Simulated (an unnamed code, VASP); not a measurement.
## Cr in VASP and in the unnamed code

INCAR

```
PREC     = Accurate       # precision mode
ENCUT    = 520            # plane-wave cutoff, eV
EDIFF    = 1E-6           # SCF threshold, eV
ISMEAR   = 0              # smearing method
SIGMA    = 0.1            # smearing width, eV
LREAL    = False          # projectors in reciprocal space
LASPH    = True           # aspherical terms in the spheres
NELM     = 60             # most SCF steps
ALGO     = Fast           # electronic algorithm
ISIF     = 2              # what is computed and relaxed
LWAVE    = False          # write WAVECAR
LCHARG   = True           # write CHGCAR
LDIPOL   = True         
IDIPOL   = 3            
DIPOL    = 0.5 0.5 0.500
GGA      = PS             # functional
LELF     = True           # ELF
LVHAR    = True         
LVACPOTAV= True         
NBANDS   = 45             # bands
```

File KPOINTS:

```
regular mesh
0
Gamma
  15 15 1
```

The input POSCAR:

```
Cr
1.0
    2.5301037415      0.0000000000      0.0000000000
   -1.2650518707      2.1911341143      0.0000000000
    0.0000000000      0.0000000000     25.3291052715
Cr
6
Direct
    0.6666666667      0.3333333333      0.2961020502
    0.3333333333      0.6666666667      0.3776612301
    0.0000000000      0.0000000000      0.4592204100
    0.6666666667      0.3333333333      0.5407795900
    0.3333333333      0.6666666667      0.6223387699
    0.0000000000      0.0000000000      0.7038979498
```

Input for the unnamed code:

```yaml
crystal:
  lattice:
    - [2.5301037415, 0.0, 0.0]
    - [-1.2650518707, 2.1911341143, 0.0]
    - [0.0, 0.0, 25.3291052715]
  atoms:
    - { symbol: Cr, position: [0.6666666667, 0.3333333333, 0.2961020502] }
    - { symbol: Cr, position: [0.3333333333, 0.6666666667, 0.3776612301] }
    - { symbol: Cr, position: [0.0, 0.0, 0.45922041] }
    - { symbol: Cr, position: [0.6666666667, 0.3333333333, 0.54077959] }
    - { symbol: Cr, position: [0.3333333333, 0.6666666667, 0.6223387699] }
    - { symbol: Cr, position: [0.0, 0.0, 0.7038979498] }
basis:
  ecutwfc: 420
kpoints:
  mp_grid: { grid: [15, 15, 1] }
hamiltonian:
  xc: pbesol
scf:
  occupations: { method: gaussian, width: 0.1 }
output:
  forces: true
  stress: true
  eigenvalues: true
efield:
  axis: 3
  dipole_correction: true
```

Alike in both runs: task single point; functional PBEsol; k mesh 15 × 15 × 1; occupations gaussian, width 0.1 eV; no spin polarisation.

|  | VASP | unnamed code |
| --- | --- | --- |
| version | VASP 6.6.1 | unnamed code |
| potentials or method | VASP PAW PBE potentials, release 64 (Cr_pv) | scalar-relativistic, plane waves, PAW |
| plane-wave cutoff (eV) | 520 | 420 |
| valence electrons in the cell | 72 | 84 |

```tsv
	VASP	unnamed code	unnamed code less VASP
gap on the k mesh at the Fermi level (eV)	none	none	-
rms of the force components (eV/Å)	0.075	0.080	+0.0049
work function, face that differs most (eV)	5.11	5.13	+0.017
```

Atom by atom the forces differ by 0.007 eV/Å (rms over components). A gap of «none» marks a metal or a gap that the smearing closes. The two sets of potentials don't hold the same shells in valence.

Caveats: the PAW data sets were made with another functional, which shifts forces and pressure a little (VASP); the run has no spin polarisation. Spin polarisation is off, so any magnetic state and its effect on volume and gap are missing.
